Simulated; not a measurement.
NiPt:

```
Pt Ni
1.0
     2.70994    0.00000    0.00000
     0.00000    2.70994    0.00000
     0.00000    0.00000    3.57832
Pt Ni
1 1
Cartesian
  0.0000 0.0000 0.0000
  1.3550 1.3550 1.7892
```

The cell comes from a database or a generator and needn't be the stable form of this composition.

Base run:

```yaml
Program: an electronic-structure code
Functional: PBE
Potentials_or_basis: built-in PAW
Cutoff: "420 eV (not typed: the program's choice for these potentials)"
k_mesh: 8 × 8 × 6
Occupations: fermi-dirac, width 0.05 eV
Spin: collinear spin, ferromagnetic start
Starting_moments: "[0.0, 0.8] μB"
Fixed_moment: 0.8 μB
```

Its results: pressure 4.1 GPa; site moments Pt +0.25; Ni +0.58 μB.

Question: After a change of settings the same cell gave: pressure 4.6 GPa; site moments Pt +0.32; Ni +0.71 μB. Which change was it?
A. fixed moment from 0.8 μB to 0.5 μB; moments at the start from [0.0, 0.8] to [0.0, 0.5]
B. fixed moment from 0.8 μB to 0.2 μB; moments at the start from [0.0, 0.8] to [0.0, 0.2]
C. fixed moment from 0.8 μB to 1 μB; moments at the start from [0.0, 0.8] to [0.0, 1.0]
D. fixed moment from 0.8 μB to 2 μB; moments at the start from [0.0, 0.8] to [0.0, 2.0]

Answer: C.

Caveats: the total moment is fixed, so each spin has its own Fermi level; the thresholds are loose for stress.

Timing: 7 timed runs behind this (PBE single point; inputs of 2 atoms) took 2.7 to 3.6 s of wall time each (median 3.3 s), on 2 threads of Intel Xeon Platinum 8259CL (Skylake/Cascade Lake). Launch command: `dft run input.yaml --threads 2 --pin off --max-ram 5632MiB --backend cpu --events-out ev --progress --plain --runs-dir out`. The hosts were shared, so the times are rough. The program was a development build.
